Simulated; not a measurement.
# LaAlH6 (R-3m): the band gap by level of theory

All numbers come from a plane-wave code. The values are computed, non-magnetic, and not measurements.

An 8-atom cell of LaAlH6 (R-3m) from a materials database, relaxed with r2SCAN. Around La lie 12 H at 2.44 Å; around Al lie 6 H at 1.72 Å; around H lie 1 Al at 1.72 Å and 2 La at 2.44 Å.

Space group R-3m:H (No. 166). a = 6.523 Å, b = 6.523 Å, c = 6.297 Å, α = 90.00°, β = 90.00°, γ = 120.00°
```csv
atom,site,symmetry,x,y,z
La,3b,-3m,0.0000,0.0000,0.5000
Al,3a,-3m,0.0000,0.0000,0.0000
H,18h,.m,0.4318,0.2159,0.5075
```

Relaxed lattice by functional, symmetry kept:
```tsv
functional	k mesh	a (Å)	c (Å)	volume (Å³/atom)
PBE	6×6×6	6.537	6.301	9.72
r2SCAN	6×6×6	6.523	6.297	9.67
```

Band edges at fixed r2SCAN geometry:
```
  level  k mesh  gap (eV)      kind  edges  least direct gap (eV)        rough cost
    PBE   6×6×6      2.49  indirect  L → Γ                   3.09  1.7 core-seconds
PBE+SOC   6×6×6      2.49  indirect  L → Γ                   3.09    6 core-seconds
 r2SCAN   6×6×6      2.95  indirect  L → Γ                   3.52    3 core-seconds
  HSE06   4×4×4      3.36  indirect  L → Γ                   4.05   50 core-seconds
   PBE0   4×4×4      4.07  indirect  L → Γ                   4.77   40 core-seconds
```
PBE: smearing of 0.02 eV; the others have fixed occupations.
Wave cutoffs: 420 eV, 500 eV (r2SCAN).
Costs come from shared machines and give only the order; PBE's includes the band path. The runs had 4 threads of AMD EPYC 9R45 96-Core Processor (Zen 5) (shared host).

HSE06 gives an indirect gap of 3.36 eV, from L to Γ; the least direct gap is 4.05 eV at Γ–F (0.70 of the way from Γ). Spin-orbit coupling changes the PBE gap by -0.001 eV, to 2.49 eV.

r2SCAN covers 53 % of the step from PBE to HSE06. Spin-orbit coupling moves PBE's least or direct gap by up to 0.001 eV, so it can be left out where a tenth of an eV counts. Among these functionals the gap stays indirect.

r2SCAN (ground state on 6×6×6): ε∞: 5.49 along x and y, 5.65 along z. Born charges, averaged over directions: La +3.94, Al +2.44, H -1.06 e.

Only the levels marked +SOC include spin-orbit coupling.

The meshes of the hybrids are coarse, so their gaps aren't converged to the digits shown.
